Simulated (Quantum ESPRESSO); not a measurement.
Runs of Quantum ESPRESSO 7.5 on AgI. Symmetry: F-43m, No. 216, cubic system. Conventional cell: a = 6.473 Å, b = 6.473 Å, c = 6.473 Å, α = 90.00°, β = 90.00°, γ = 90.00°. I (site symmetry -43m) has 4 Ag at 2.80 Å as nearest neighbours. Around Ag (site symmetry -43m) lie 4 I at 2.80 Å. Measurements of this composition are mostly on another form, of space group No. 229.

```tsv
level	potentials or basis	form of the LDA correlation	pressure (GPa)
BLYP	GBRV 1.5 PBE	-	(a)
AM05	GBRV 1.5 PBE	-	0.1
LDA	GBRV 1.5 LDA	PZ81	(b)
WC	GBRV 1.5 PBE	-	-0.4
PBEsol	GBRV 1.5 PBEsol	-	-0.5
```

Alike in all rows: task dielectric tensor; no spin polarisation; cell as given; k mesh 4 × 4 × 4, shifted; cutoff (eV) 762; smearing fermi-dirac 0.05 eV.

Q: Fill in the values left out.

A: (a) 4.8; (b) -2.2.

Caveats: the potentials were made for another functional, which shifts forces and pressure (some runs); the cell is more than 3 GPa from zero pressure, which shifts response properties (some runs).

Runs at the PBE level aren't shown here.

Run times: 5 timed runs behind this (inputs of 2 atoms) took 8.9 to 9.5 min of wall time each (median 9.4 min), on one thread of Intel Xeon at 2.5 GHz (Skylake/Cascade Lake). The hosts were shared with other jobs, which can slow a run.
